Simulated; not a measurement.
Input, command and steps of a relaxation.

```yaml
crystal:
  lattice:
    - [3.3314775418, 0.0, 0.0]
    - [-1.6657387709, 2.8851441833, 0.0]
    - [0.0, 0.0, 5.254889086]
  atoms:
    - { symbol: Mg, position: [0.3333333333, 0.6666666667, 0.4968279847] }
    - { symbol: Zn, position: [0.6666666667, 0.3333333333, 0.003751066] }
    - { symbol: O, position: [0.3333333333, 0.6666666667, 0.8823873573] }
    - { symbol: O, position: [0.6666666667, 0.3333333333, 0.389033592] }
basis:
  ecutwfc: 420
kpoints:
  mp_grid: { grid: [9, 9, 6] }
hamiltonian:
  xc: pbe
scf:
  occupations: { method: gaussian, width: 0.02 }
output:
  forces: true
  stress: true
  eigenvalues: true
relax:
  adjacent_minimum: "off"
  f_tol: 0.01
  max_steps: 30
  cell: { stress_tol: 0.1, fix: [volume] }
```

```bash
dft run input.yaml --threads 1 --pin off --max-ram 2560MiB --backend cpu --events-out ev --progress --plain --runs-dir out
```

All numbers below come from DFT PBE, scalar-relativistic, plane waves, PAW.

The volume is held at 1.03 times that of the relaxed cell.

Of 4 frames 3 are shown, positions in Å and forces in eV/Å; the SCF threshold varies from step to step. Steps run on the plane waves of an earlier cell, with a Pulay correction in the pressure. The basis is chosen afresh for the last frame, the zero of the energies, and at times for earlier ones too; energy and pressure step there, also at an unchanged geometry.

```xyz
4
Lattice="3.3315 0.0000 0.0000 -1.6657 2.8851 0.0000 0.0000 0.0000 5.2549" Properties=species:S:1:pos:R:3:forces:R:3 pbc="T T T" step=1 free_energy_over_end_meV_per_atom=0.04 pressure_GPa=-3.41
Mg    0.0000    1.9234    2.6108    0.0000    0.0000    0.0033
Zn    1.6657    0.9617    0.0197    0.0000    0.0000    0.0152
O     0.0000    1.9234    4.6368    0.0000    0.0000    0.0158
O     1.6657    0.9617    2.0443    0.0000    0.0000   -0.0343
4
Lattice="3.3299 0.0000 0.0000 -1.6650 2.8838 0.0000 0.0000 0.0000 5.2598" Properties=species:S:1:pos:R:3:forces:R:3 pbc="T T T" step=2 free_energy_over_end_meV_per_atom=0.01 pressure_GPa=-3.40
Mg    0.0000    1.9225    2.6142    0.0000    0.0000    0.0012
Zn    1.6650    0.9613    0.0206    0.0000    0.0000    0.0152
O     0.0000    1.9225    4.6412    0.0000    0.0000    0.0031
O     1.6650    0.9613    2.0444    0.0000    0.0000   -0.0198
4
Lattice="3.3283 0.0000 0.0000 -1.6641 2.8824 0.0000 0.0000 0.0000 5.2650" Properties=species:S:1:pos:R:3:forces:R:3 pbc="T T T" step=4 free_energy_over_end_meV_per_atom=0.00 pressure_GPa=-3.39
Mg    0.0000    1.9216    2.6174    0.0000    0.0000    0.0049
Zn    1.6641    0.9608    0.0223    0.0000    0.0000    0.0043
O     0.0000    1.9216    4.6453    0.0000    0.0000   -0.0049
O     1.6641    0.9608    2.0445    0.0000    0.0000   -0.0042
```

It took 24 s on 1 thread of Arm Neoverse V2 (shared host), peak memory 0.37 GiB.